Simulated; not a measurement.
Computed with DFT, PBE, PAW with the program's default frozen-core files, scalar-relativistic.

Fixed geometries (conventional cell, sites, source; prototypes and MP cells may be hypothetical) and settings:

ZrPt: Pm-3m, a = 3.36 Å, b = 3.36 Å, c = 3.36 Å, α = 90.00°, β = 90.00°, γ = 90.00°; Zr 1b (0.500 0.500 0.500), Pt 1a (0.000 0.000 0.000); MP-relaxed cell mp-11554; 10×10×10 k mesh, smearing 0.05 eV, no spin
ScPt: Pm-3m, a = 3.27 Å, b = 3.27 Å, c = 3.27 Å, α = 90.00°, β = 90.00°, γ = 90.00°; Sc 1b (0.500 0.500 0.500), Pt 1a (0.000 0.000 0.000); COD 1537628, reported; 10×10×10 k mesh, smearing 0.05 eV, no spin
LaPt: Cmcm, a = 3.99 Å, b = 11.17 Å, c = 4.55 Å, α = 90.00°, β = 90.00°, γ = 90.00°; La 4c (0.500 0.636 0.750), Pt 4c (0.500 0.909 0.750); MP-relaxed cell mp-1002104; 10×10×8 k mesh, smearing 0.08 eV, no spin
TiPt: Pm-3m, a = 3.19 Å, b = 3.19 Å, c = 3.19 Å, α = 90.00°, β = 90.00°, γ = 90.00°; Ti 1b (0.500 0.500 0.500), Pt 1a (0.000 0.000 0.000); COD 1523470, reported; 10×10×10 k mesh, smearing 0.05 eV, no spin

Semilocal functionals give too small gaps and can close them; gaps under 0.4 eV may also close off the mesh.

No spin–orbit coupling, which matters for the heavy atoms here.

(1) Order by the Bader charge on Pt, lowest value first.
A. ZrPt (Pm-3m)
B. TiPt (Pm-3m)
C. LaPt (Cmcm)
D. ScPt (Pm-3m)

Answers

(1) A (-1.60 e), D (-1.59 e), B (-1.46 e), C (-1.42 e).

Timing: 4 timed runs behind this (inputs of 2 to 4 atoms) needed 13 to 58 s of wall time each, on one thread of Arm Neoverse V2 (where recorded). Some hosts were shared with other jobs. The program was a development build.
